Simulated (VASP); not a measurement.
Input of a VASP 6.6.1 run:

INCAR

```
SYSTEM = Mn4N
ALGO = Normal
EDIFF = 1E-6
EDIFFG = -0.02
ENCUT = 520
GGA = CA
IBRION = 2
ISIF = 2
ISMEAR = 0
ISPIN = 2
LASPH = .True.
LCHARG = .False.
LDAU = .True.
LDAUJ = 1 0
LDAUL = 2 -1
LDAUPRINT = 1
LDAUTYPE = 1
LDAUU = 5.3 0
LMAXMIX = 4
LORBIT = 11
LREAL = .False.
LWAVE = .False.
MAGMOM = -4.71 3.24 4.33 0.14 0
NELM = 150
NSW = 40
PREC = Accurate
SIGMA = 0.01
```

Mn4N.cif

```cif
data_Mn4N
_cell_length_a 3.76100099
_cell_length_b 3.76100099
_cell_length_c 3.76100099
_cell_angle_alpha 90.00000000
_cell_angle_beta 90.00000000
_cell_angle_gamma 90.00000000
_space_group_name_H-M_alt 'Pm-3m'
_space_group_name_Hall '-P 4 2 3'
_space_group_IT_number 221
loop_
_space_group_symop_operation_xyz
'x,y,z'
'-x,-y,-z'
'-y,x,z'
'y,-x,-z'
'-x,-y,z'
'x,y,-z'
'y,-x,z'
'-y,x,-z'
'x,-y,-z'
'-x,y,z'
'-y,-x,-z'
'y,x,z'
'-x,y,-z'
'x,-y,z'
'y,x,-z'
'-y,-x,z'
'z,x,y'
'-z,-x,-y'
'z,-y,x'
'-z,y,-x'
'z,-x,-y'
'-z,x,y'
'z,y,-x'
'-z,-y,x'
'-z,x,-y'
'z,-x,y'
'-z,-y,-x'
'z,y,x'
'-z,-x,y'
'z,x,-y'
'-z,y,x'
'z,-y,-x'
'y,z,x'
'-y,-z,-x'
'x,z,-y'
'-x,-z,y'
'-y,z,-x'
'y,-z,x'
'-x,z,y'
'x,-z,-y'
'-y,-z,x'
'y,z,-x'
'-x,-z,-y'
'x,z,y'
'y,-z,-x'
'-y,z,x'
'x,-z,y'
'-x,z,-y'
loop_
_atom_site_label
_atom_site_type_symbol
_atom_site_symmetry_multiplicity
_atom_site_Wyckoff_symbol
_atom_site_fract_x
_atom_site_fract_y
_atom_site_fract_z
_atom_site_occupancy
Mn1 Mn 3 c 0.5000000000 0.5000000000 0.0000000000 1
Mn2 Mn 1 b 0.5000000000 0.5000000000 0.5000000000 1
N1 N 1 a 0.0000000000 0.0000000000 0.0000000000 1
```

KPOINTS

```
k-points
0
Gamma
  7 7 7
  0 0 0
```

File POSCAR:

```
Mn N 
 1.0000000000000000
     3.7610009899999999    0.0000000000000000    0.0000000000000000
     0.0000000000000000    3.7610009899999999    0.0000000000000000
     0.0000000000000000    0.0000000000000000    3.7610009899999999
 Mn  N  
   4   1
Cartesian
  1.8805004949999999  1.8805004949999999  0.0000000000000000
  0.0000000000000000  1.8805004949999999  1.8805004949999999
  1.8805004949999999  0.0000000000000000  1.8805004949999999
  1.8805004949999999  1.8805004949999999  1.8805004949999999
  0.0000000000000000  0.0000000000000000  0.0000000000000000
```

Potentials or basis: VASP PAW LDA potentials, release 64 (Mn_pv, N).

Run with:

```console
$ ase convert -i cif -o vasp Mn4N.cif POSCAR
$ cat potpaw_LDA.64/Mn_pv/POTCAR potpaw_LDA.64/N/POTCAR > POTCAR
$ mpirun -np 1 vasp_std > vasp.out
```

Problem. Predict the band gap on the k mesh.

Solution. None (metal or under the smearing width).

Problem. What does it give for the net moment?

Solution. 2.63 μB per cell.

Final structure:
```
Mn N
1.0
     3.76100    0.00000    0.00000
     0.00000    3.76100    0.00000
     0.00000    0.00000    3.76100
Mn N
4 1
Direct
  0.50000 0.50000 0.00000
  0.00000 0.50000 0.50000
  0.50000 0.00000 0.50000
  0.50000 0.50000 0.50000
  0.00000 0.00000 0.00000
```

Caveat: the relaxation stopped at its first step, so nothing moved. The state reached can hang on the start; a lower one may exist.

Timing: the LDA+U relaxation behind this (5 atoms in its input) needed 17 min on one MPI rank of Intel Xeon Platinum 8488C (Sapphire Rapids). The host was shared with other jobs.
